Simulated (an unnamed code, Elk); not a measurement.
## unnamed-code LAPW against Elk on Sb

```
Sb
1.0
     3.08334    0.00000    0.00000
     0.00000    3.08334    0.00000
     0.00000    0.00000    3.08334
Sb
1
Direct
  0.00000 0.00000 0.00000
```

Structure from Materials Project entry mp-133 (possibly hypothetical), not relaxed further.

Spin–orbit coupling is left out, though it moves levels of the heavy atoms by tenths of an eV or more.

All numbers are computed: DFT, PBE, all-electron LAPW, scalar-relativistic (unnamed code); DFT, PBE, all-electron APW+lo, Dirac cores, scalar-relativistic bands (Elk 11.2.3 with local patches).

For LAPW: a Γ-centred 12×12×12 k mesh, Fermi–Dirac smearing of 0.05 eV, basis error target 0.5 meV/atom, no spin polarisation. Elk uses a Γ-centred 9×9×9 k mesh, Fermi–Dirac smearing of 0.0816 eV, R·Kmax = 8 on the mean sphere radius, lmax = 10.

Levels are in eV from the Fermi level of each run, named by the unnamed code's filling and matched by band index.

| quantity | unnamed code | Elk | difference |
| --- | --- | --- | --- |
| third level below zero at R (0.500, 0.500, 0.500) | -1.747 | -1.761 | -0.014 |
| lowest empty level at R (0.500, 0.500, 0.500) | 4.773 | 4.763 | -0.010 |
| highest filled level at X (0.000, 0.500, 0.000) | -5.789 | -5.802 | -0.013 |
| lowest empty level at X (0.000, 0.500, 0.000) | 5.277 | 5.280 | +0.003 |
| highest filled level at Γ (0.000, 0.000, 0.000) | -12.618 | -12.633 | -0.015 |
| lowest empty level at Γ (0.000, 0.000, 0.000) | 3.216 | 3.212 | -0.004 |

How closely do the listed levels (all under 8 eV) agree, and where least?

On average within 10 meV; the largest difference is 15 meV, for the highest filled level at Γ (0.000, 0.000, 0.000). Mesh, smearing or basis can differ between the runs, so the differences give a measure of numerical error and don't rank the programs.

Wall times: unnamed code, 4.8 s on one thread of Intel Xeon 6975P-C (Granite Rapids). Time covers all that its run computed. The hosts were shared with other jobs. The unnamed code was a development build.
